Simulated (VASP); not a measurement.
# InHg (R-3m) in VASP: further runs

The runs below take InHg through single point, with PBE.

All numbers are computed with VASP 6.6.1; they aren't measurements. Logs are shortened: lines on timing, memory, paths and dates and some standing lists are left out, and cuts for length are marked.

## (1) The structure

The structure is trigonal, space group R-3m (No. 166). The conventional cell has a = 3.767 Å, b = 3.767 Å, c = 13.340 Å, α = 90.00°, β = 90.00°, γ = 120.00°. Around In (site symmetry -3m) lie 6 Hg at 3.11 Å. Around Hg (site symmetry -3m) lie 6 In at 3.11 Å.

## (2) Single point, PBE

Contents of INCAR:

```
PREC = Accurate
ENCUT = 520
EDIFF = 1E-6
ISMEAR = 0
SIGMA = 0.1
LREAL = False
LASPH = True
NELM = 100
ALGO = Fast
ISIF = 2
LWAVE = False
LCHARG = False
GGA = PE
NBANDS = 20
```

Contents of KPOINTS:

```
Automatic mesh
0
Gamma
  15 15 15
```

Contents of POSCAR:

```
InHg
1.0
    1.8836240530      1.0875108540      4.4465504562
   -1.8836240530      1.0875108540      4.4465504562
    0.0000000000     -2.1750217081      4.4465504562
In Hg
1 1
Direct
    0.5000000000      0.5000000000      0.5000000000
    0.0000000000      0.0000000000      0.0000000000
```

Potentials or basis: VASP PAW PBE potentials, release 64 (In_d, Hg).

Launch:

```bash
> cat potpaw_PBE.64/In_d/POTCAR potpaw_PBE.64/Hg/POTCAR > POTCAR
> mpirun -np 1 vasp_std > vasp.out
```

OUTCAR:

```text
PREC = Accurate
   ENCUT = 520
   EDIFF = 1E-6
   ISMEAR = 0
   LREAL = False
   LASPH = True
   NELM = 100
   ISIF = 2
   GGA = PE

 ion  position               nearest neighbor table
   1  0.500  0.500  0.500-   2 3.11   2 3.11   2 3.11   2 3.11   2 3.11   2 3.11
   2  0.000  0.000  0.000-   1 3.11   1 3.11   1 3.11   1 3.11   1 3.11   1 3.11

  LATTYP: Found a trigonal (rhomboedric) cell.
 ALAT       =     4.9500030697
 COS(alpha) =     0.7103940274

  Lattice vectors:

 A1 = (   1.8836240530,   1.0875108540,   4.4465504562)
 A2 = (  -1.8836240530,   1.0875108540,   4.4465504562)
 A3 = (   0.0000000000,  -2.1750217081,   4.4465504562)

Analysis of symmetry for initial positions (statically):
=====================================================================
 Subroutine PRICEL returns:
 Original cell was already a primitive cell.

 Routine SETGRP: Setting up the symmetry group for a
 trigonal (rhombohedral) supercell.

 Subroutine GETGRP returns: Found 12 space group operations
 (whereof 12 operations were pure point group operations)
 out of a pool of 12 trial point group operations.

The static configuration has the point symmetry D_3d.

Analysis of symmetry for dynamics (positions and initial velocities):
=====================================================================
 Subroutine PRICEL returns:
 Original cell was already a primitive cell.

 Routine SETGRP: Setting up the symmetry group for a
 trigonal (rhombohedral) supercell.

 Subroutine GETGRP returns: Found 12 space group operations
 (whereof 12 operations were pure point group operations)
 out of a pool of 12 trial point group operations.

The dynamic configuration has the point symmetry D_3d.

 Subroutine INISYM returns: Found 12 space group operations
 (whereof 12 operations are pure point group operations),
 and found     1 'primitive' translations

----------------------------------------------------------------------------------------

                                     Primitive cell

  volume of cell :      54.6515

  direct lattice vectors                    reciprocal lattice vectors
     1.883624053  1.087510854  4.446550456     0.265445750  0.153255175  0.074964478
    -1.883624053  1.087510854  4.446550456    -0.265445750  0.153255175  0.074964478
     0.000000000 -2.175021708  4.446550456     0.000000000 -0.306510351  0.074964478

  length of vectors
     4.950003070  4.950003070  4.950003070     0.315544400  0.315544400  0.315544400

  position of ions in fractional coordinates (direct lattice)
     0.500000000  0.500000000  0.500000000
     0.000000000  0.000000000  0.000000000

  ion indices of the primitive-cell ions
   primitive index   ion index
                 1           1
                 2           2

----------------------------------------------------------------------------------------

 KPOINTS: Automatic mesh

Automatic generation of k-mesh.
 Grid dimensions read from file:
 generate k-points for:   15   15   15

 Generating k-lattice:

  Cartesian coordinates                     Fractional coordinates (reciprocal lattice)
     0.017696383  0.010217012  0.004997632     0.066666667  0.000000000 -0.000000000
    -0.017696383  0.010217012  0.004997632     0.000000000  0.066666667 -0.000000000
     0.000000000 -0.020434023  0.004997632    -0.000000000 -0.000000000  0.066666667

  Length of vectors
     0.021036293  0.021036293  0.021036293

  Shift w.r.t. Gamma in fractional coordinates (k-lattice)
     0.000000000  0.000000000  0.000000000

 Subroutine IBZKPT returns following result:
 ===========================================

 Found    344 irreducible k-points:

 Following reciprocal coordinates:
            Coordinates               Weight
  0.000000  0.000000  0.000000      1.000000
  0.066667 -0.000000  0.000000      6.000000
  0.133333  0.000000  0.000000      6.000000
  0.200000  0.000000  0.000000      6.000000
  0.266667  0.000000  0.000000      6.000000
  0.333333  0.000000  0.000000      6.000000
[... 16 lines left out ...]
  0.133333  0.133333  0.000000      6.000000
  0.200000  0.133333  0.000000     12.000000
 [... further k-points ...]
   k-points           NKPTS =    344   k-points in BZ     NKDIM =    344   number of bands    NBANDS=     20
   number of dos      NEDOS =    301   number of ions     NIONS =      2
   total plane-waves  NPLWV =  64000
   dimension x,y,z NGX =    40 NGY =   40 NGZ =   40
   dimension x,y,z NGXF=    80 NGYF=   80 NGZF=   80
   ions per type =               1   1
   NGX,Y,Z   is equivalent  to a cutoff of  13.43, 13.43, 13.43 a.u.
   NGXF,Y,Z  is equivalent  to a cutoff of  26.87, 26.87, 26.87 a.u.
 SYSTEM =  unknown system
   PREC   = accura    normal or accurate (medium, high low for compatibility)
   ISTART =      0    job   : 0-new  1-cont  2-samecut
   ICHARG =      2    charge: 1-file 2-atom 10-const
   ISPIN  =      1    spin polarized calculation?
   LNONCOLLINEAR =      F non collinear calculations
   LSORBIT =      F    spin-orbit coupling
   LASPH  =      T    aspherical Exc in radial PAW
   ENCUT  =  520.0 eV  38.22 Ry    6.18 a.u.   9.20  9.20  9.20*2*pi/ulx,y,z
   NELM   =    100;   NELMIN=  2; NELMDL= -5     # of ELM steps
   EDIFF  = 0.1E-05   stopping-criterion for ELM
   LREAL  =      F    real-space projection
[... 7 lines left out ...]
   TEBEG  =    0.0;   TEEND  =   0.0 temperature during run
   PSTRESS=    0.0 pullay stress
   NELECT =      25.0000    total number of electrons
   NUPDOWN=      -1.0000    fix difference up-down
   EMIN   =  10.00;   EMAX   =-10.00  energy-range for DOS
   EFERMI =   0.00;   METHOD = LEGACY
   ISMEAR =     0;   SIGMA  =   0.10  broadening in eV -4-tet -1-fermi 0-gaus
   EFERMI_NEDOS =   21; number of points for ismear=-14 and -15
   IALGO  =     68    algorithm
   IMIX   =      4    mixing-type and parameters
     AMIX     =   0.40;   BMIX     =  1.00
     AMIX_MAG =   1.60;   BMIX_MAG =  1.00
  volume/ion in A,a.u.               =      27.33       184.40
  Fermi-wavevector in a.u.,A,eV,Ry     =   1.261404  2.383707 21.648761  1.591139
  Thomas-Fermi vector in A             =   2.394864
   LORBIT       =      0    0 simple, 1 ext, 2 COOP (PROOUT), +10 PAW based schemes
   GGA     = PE    functional components
   LHFCALC =     F    Hartree Fock is set to
   AEXX    =    0.0000 exact exchange contribution
   IVDW    =     0    specifies the selected vdW correction
   LEPSILON=     F    determine dielectric tensor
   LRPA    =     F    only Hartree local field effects (RPA)
 non-spin polarized calculation
 RMM-DIIS sequential band-by-band and
 Gauss-broadening in eV      SIGMA  =   0.10
  energy-cutoff  :      520.00
  volume of cell :       54.65
 maximum number of plane-waves:      1487
 NGX is ok and might be reduce to    40
   NGX = 19   NGY = 19   NGZ = 19

 number of electron      25.0000002 magnetization

 Free energy of the ion-electron system (eV)
  ---------------------------------------------------
  ext. energy  EPLUGINS =         0.00000000
  ---------------------------------------------------
  free energy    TOTEN  =        -2.75451783 eV

  energy without entropy =       -2.74996206  energy(sigma->0) =       -2.75223995

 E-fermi :   4.5213     XC(G=0): -10.0307

 val. band max:        4.5185516049   @ k =  -0.2667  -0.2667   0.0667
 cond. band min:       4.5336352074   @ k =  -0.4000  -0.4667   0.2667
 fundamental gap:      0.0150836025
 Fermi energy:         4.5212540471

 k-point     1 :       0.0000    0.0000    0.0000
  band No.  band energies     occupation
      1     -10.0793      2.00000
      2     -10.0784      2.00000
      3     -10.0784      2.00000
      4     -10.0195      2.00000
      5     -10.0195      2.00000
      6      -4.3843      2.00000
[... 12 lines left out ...]
     19      14.3230      0.00000
     20      14.4767      0.00000

 k-point     2 :       0.0667   -0.0000    0.0000
  band No.  band energies     occupation
      1     -10.0799      2.00000
      2     -10.0751      2.00000
      3     -10.0737      2.00000
      4     -10.0215      2.00000
      5     -10.0192      2.00000
      6      -4.3146      2.00000
[... 12 lines left out ...]
     19      14.0766      0.00000
     20      14.8834      0.00000

 k-point     3 :       0.1333    0.0000    0.0000
  band No.  band energies     occupation
      1     -10.0838      2.00000
      2     -10.0637      2.00000
      3     -10.0610      2.00000
      4     -10.0269      2.00000
      5     -10.0177      2.00000
      6      -4.1083      2.00000
[... 12 lines left out ...]
     19      13.6588      0.00000
     20      15.7000      0.00000

 k-point     4 :       0.2000    0.0000    0.0000
  band No.  band energies     occupation
      1     -10.0896      2.00000
      2     -10.0476      2.00000
      3     -10.0445      2.00000
      4     -10.0343      2.00000
      5     -10.0131      2.00000
      6      -3.7772      2.00000
[... 12 lines left out ...]
     19      13.2425      0.00000
     20      16.7052      0.00000

 k-point     5 :       0.2667    0.0000    0.0000
  band No.  band energies     occupation
      1     -10.0963      2.00000
      2     -10.0454      2.00000
      3     -10.0332      2.00000
      4     -10.0266      2.00000
      5     -10.0001      2.00000
      6      -3.3593      2.00000
[... 12 lines left out ...]
     19      12.9107      0.00000
     20      17.4579      0.00000
[... 353 lines left out ...]
      6      -3.9334      2.00000
[... 12 lines left out ...]
     19      14.4340      0.00000
     20      15.5743      0.00000

 k-point    22 :      -0.0667    0.0667    0.0000
  band No.  band energies     occupation
      1     -10.0797      2.00000
      2     -10.0733      2.00000
      3     -10.0628      2.00000
      4     -10.0250      2.00000
      5     -10.0187      2.00000
      6      -4.1898      2.00000
[... 12 lines left out ...]
     19      14.4387      0.00000
     20      15.1353      0.00000

 k-point    23 :       0.1333    0.1333    0.0000
  band No.  band energies     occupation
      1     -10.0819      2.00000
      2     -10.0640      2.00000
      3     -10.0625      2.00000
      4     -10.0251      2.00000
      5     -10.0178      2.00000
      6      -4.0595      2.00000
[... 12 lines left out ...]
     19      14.3518      0.00000
     20      16.1327      0.00000

 k-point    24 :       0.2000    0.1333    0.0000
  band No.  band energies     occupation
      1     -10.0817      2.00000
      2     -10.0640      2.00000
      3     -10.0475      2.00000
      4     -10.0294      2.00000
      5     -10.0147      2.00000
      6      -3.8401      2.00000
[... 12 lines left out ...]
     19      14.7050      0.00000
     20      16.0673      0.00000

 [... further k-points ...]

------------------------ aborting loop because EDIFF is reached ----------------------------------------

  FORCE on cell =-STRESS in cart. coord.  units (eV):
  Direction    XX          YY          ZZ          XY          YZ          ZX
  --------------------------------------------------------------------------------------
  -------------------------------------------------------------------------------------
  Total        0.0001919      0.0001919      0.0075793      0.0000000     -0.0000000      0.0000000
  in kB        0.0056253      0.0056253      0.2221951      0.0000000     -0.0000000      0.0000000
  external PRESSURE =       0.0778152 kB  Pullay stress =       0.0000000 kB

 VOLUME and BASIS-vectors are now :
 -----------------------------------------------------------------------------
  energy-cutoff  :      520.00
  volume of cell :       54.65
      direct lattice vectors                 reciprocal lattice vectors
     1.883624053  1.087510854  4.446550456     0.265445750  0.153255175  0.074964478
    -1.883624053  1.087510854  4.446550456    -0.265445750  0.153255175  0.074964478
     0.000000000 -2.175021708  4.446550456     0.000000000 -0.306510351  0.074964478

 POSITION                                       TOTAL-FORCE (eV/Angst)
 -----------------------------------------------------------------------------------
      0.00000     -0.00000      6.66983         0.000000      0.000000      0.000000
      0.00000      0.00000      0.00000        -0.000000     -0.000000     -0.000000
 -----------------------------------------------------------------------------------
    total drift:                               -0.000000      0.000000     -0.000000

  FREE ENERGIE OF THE ION-ELECTRON SYSTEM (eV)
  ---------------------------------------------------
  free  energy   TOTEN  =        -2.7545178288 eV

  energy  without entropy=       -2.7499620642  energy(sigma->0) =       -2.75223995
```

It took 11 min on 1 thread of Intel Xeon Platinum 8488C (Sapphire Rapids), shared host; peak memory 0.54 GiB.

Results:

```
Free energy            : -2.7545 eV
Pressure               : 0.0 GPa
Band gap on the k mesh : none (metal or under the smearing width)
```

Levels at points of the mesh, in eV from the Fermi level:
| k point | band 8 | band 9 | band 10 | band 11 | band 12 | band 13 | band 14 | band 15 | band 16 | band 17 |
| --- | --- | --- | --- | --- | --- | --- | --- | --- | --- | --- |
| (0.00, 0.00, 0.00) | -6.96 | -6.96 | -6.82 | -6.82 | -0.51 | 0.45 | 5.61 | 5.61 | 9.31 | 9.59 |

Spin-orbit coupling is left out, which matters for the levels of Hg.

## (3) Single point, PBE

Contents of INCAR:

```
SYSTEM = InHg
ALGO = Fast ; EDIFF = 1E-7
ENCUT = 520 ; GGA = PE
ISIF = 2 ; ISMEAR = 0
LASPH = .TRUE. ; LCHARG = .TRUE.
LELF = .TRUE. ; LREAL = .FALSE.
LVHAR = .TRUE. ; LWAVE = .FALSE.
NBANDS = 20 ; NELM = 100
PREC = Accurate ; SIGMA = 0.1
```

Contents of KPOINTS:

```
k-points
0
G
  15 15 15
  0 0 0
```

Changes to POSCAR since step 2:

```diff
@@ -4,3 +4,3 @@
    -1.8836240530      1.0875108540      4.4465504562
-    0.0000000000     -2.1750217081      4.4465504562
+    0.0000000000     -2.1750217080      4.4465504562
 In Hg
```

Potentials or basis: VASP PAW PBE potentials, release 64 (In_d, Hg).

Launch:

```bash
> cat potpaw_PBE.64/In_d/POTCAR potpaw_PBE.64/Hg/POTCAR > POTCAR
> mpirun -np 1 vasp_std > vasp.out
```

Run time: 12 min. Hardware: 1 thread of Intel Xeon Platinum 8488C (Sapphire Rapids), shared host; peak memory 0.54 GiB.

Results (log left out):

* Free energy: -2.7545 eV
* Pressure: 0.0 GPa
* Band gap on the k mesh: none (metal or under the smearing width)

Levels at points of the mesh, in eV from the Fermi level:
| k point | band 9 | band 10 | band 11 | band 12 | band 13 | band 14 | band 15 | band 16 |
| --- | --- | --- | --- | --- | --- | --- | --- | --- |
| (0.00, 0.00, 0.00) | -6.96 | -6.82 | -6.82 | -0.51 | 0.44 | 5.61 | 5.61 | 9.31 |
